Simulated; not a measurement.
**LaBr3 (P6_3/m): the band gap by level of theory**

All numbers come from a plane-wave code. (Simulation; no magnetic order is allowed.)

An 8-atom cell of LaBr3 started from a crystallographic database, relaxed with r2SCAN. It is hexagonal, P6_3/m (No. 176); conventional cell a = 8.077 Å, c = 4.510 Å, 31.85 Å³ an atom. Around La lie 9 Br at 3.10–3.20 Å; around Br lie 3 La at 3.10–3.20 Å.

```yaml
crystal:
  lattice:
    - [8.07741, 0.00000, 0.00000]
    - [-4.03870, 6.99524, 0.00000]
    - [0.00000, 0.00000, 4.51005]
  atoms:
    - { symbol: La, position: [0.33333, 0.66667, 0.25000] }
    - { symbol: La, position: [0.66667, 0.33333, 0.75000] }
    - { symbol: Br, position: [0.38796, 0.30079, 0.25000] }
    - { symbol: Br, position: [0.08717, 0.38796, 0.75000] }
    - { symbol: Br, position: [0.69921, 0.08717, 0.25000] }
    - { symbol: Br, position: [0.61204, 0.69921, 0.75000] }
    - { symbol: Br, position: [0.91283, 0.61204, 0.25000] }
    - { symbol: Br, position: [0.30079, 0.91283, 0.75000] }
```

Relaxed lattice by functional, symmetry kept:
```json
{"functional": "PBE", "k mesh": "6×6×6", "a (Å)": "8.141", "c (Å)": "4.503", "volume (Å³/atom)": "32.31"}
{"functional": "r2SCAN", "k mesh": "6×6×6", "a (Å)": "8.077", "c (Å)": "4.510", "volume (Å³/atom)": "31.85"}
```

Gaps on the r2SCAN cell, each the least over its mesh and the special points:
```csv
level,k mesh,gap (eV),kind,edges,least direct gap (eV)
PBE,6×6×6,3.00,indirect,Γ → A,3.05
PBE+SOC,6×6×6,2.78,indirect,Γ → A,2.82
r2SCAN,6×6×6,3.54,indirect,Γ → A,3.57
HSE06,3×3×4,4.63,direct,Γ,4.63
PBE0,3×3×4,5.36,direct,Γ,5.36
```
PBE: smearing of 0.02 eV; the others have fixed occupations.
Wave cutoffs: 420 eV, 500 eV (r2SCAN).

The HSE06 gap is direct at Γ: 4.63 eV. Spin-orbit coupling changes the PBE gap by -0.22 eV, to 2.78 eV.

r2SCAN covers 33 % of the step from PBE to HSE06. For gaps to 0.1 eV, spin-orbit coupling (up to 0.24 eV here) has to be included. Direct and least gap lie within 0.04 eV at some levels, so the kind of gap isn't settled.

r2SCAN (ground state on 6×6×6): The electronic dielectric tensor ε∞ is 3.98 along x and y, 4.38 along z. Born charges, averaged over directions: La +4.02, Br -1.34 e. The program notes that the ground state's band table doesn't vouch for all the bands that the response reads.

Only the levels marked +SOC include spin-orbit coupling.

The meshes of the hybrids are coarse, so their gaps aren't converged to the digits shown.

Time and hardware: 8 timed runs behind this (inputs of 8 atoms) took 7.9 s to 2 min of wall time each (median 40 s), on 2 threads of AMD EPYC 7R13 (Zen 3), plus one NVIDIA H100 GPU for 4 of the runs. Of these: PBE band structure, 13 s on 2 threads; r2SCAN single point, 19 s on 2 threads; PBE relaxation, 39 s on 2 threads; PBE0 single point, 40 s on one NVIDIA H100 GPU, with 2 threads; r2SCAN relaxation, 71 s on 2 threads; HSE06 single point, 75 s on one NVIDIA H100 GPU, with 2 threads. The times give a sense of scale, and aren't a controlled comparison. The hosts were shared with other jobs. The program was a development build.
